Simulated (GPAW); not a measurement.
**CaSi2 in GPAW: convergence with bands over the usual count**

Input of the first run (bands over the usual count 0.72); the others differ in this setting and in those tied to it:

File run.py:

```python
from ase.dft.bandgap import bandgap
from ase.io import read, write
from ase.units import GPa
from gpaw import GPAW, PW

atoms = read('POSCAR')

calc = GPAW(mode=PW(600),
            xc='LDA',
            kpts={'size': (6, 6, 5), 'gamma': True},
            occupations={'name': 'fermi-dirac', 'width': 0.05},
            nbands=14,
            convergence={'density': 1e-05, 'energy': 1e-05},
            maxiter=100,
            txt='gpaw.txt')
atoms.calc = calc
energy = atoms.get_potential_energy()
forces = atoms.get_forces()
stress = atoms.get_stress()
calc.write('gs.gpw')
write('result.traj', atoms)
print(f'Energy: {energy:.6f} eV')
print('Forces (eV/A):')
print(forces.round(4))
print('Stress (GPa):', (stress / GPa).round(3))
print('Fermi level:', round(calc.get_fermi_level(), 4), 'eV')
print(f'Gap: {bandgap(calc)[0]:.4f} eV, direct: {bandgap(calc, direct=True)[0]:.4f} eV')
```

The input POSCAR:

```
CaSi2
1.0
    4.1027082805      0.0000000000      0.0000000000
   -2.0513541402      3.5530495952      0.0000000000
    0.0000000000      0.0000000000      4.2112500000
Ca Si
1 2
Direct
    0.0000000000      0.0000000000      0.0000000000
    0.6666666667      0.3333333333      0.5000000000
    0.3333333333      0.6666666667      0.5000000000
```

Potentials or basis: the program's PAW data sets (release 1.2.1) made for this functional, pw.

Command:

```console
$ OMP_NUM_THREADS=1 python run.py
```

Measurements of this composition are mostly on another form, of space group No. 166.

Hardware: 1 thread of Arm Neoverse V1, on a shared host.

```csv
bands over the usual count,"energy less the tightest run, at zero smearing (meV/atom)",SCF cycles,CPU time (s),peak memory (GiB)
0.72,0.00,12,14,0.15
0.8,0.00,12,15,0.16
0.9,0.00,12,16,0.16
1,0.00,12,18,0.16
1.3,0.00,11,21,0.16
1.7,0.00,10,26,0.17
2.5,0.00,12,45,0.18
```

Against the tightest run, the energy stays within 1 meV/atom from 0.72 on. The tightest run that finished is the yardstick and may itself not be fully converged.
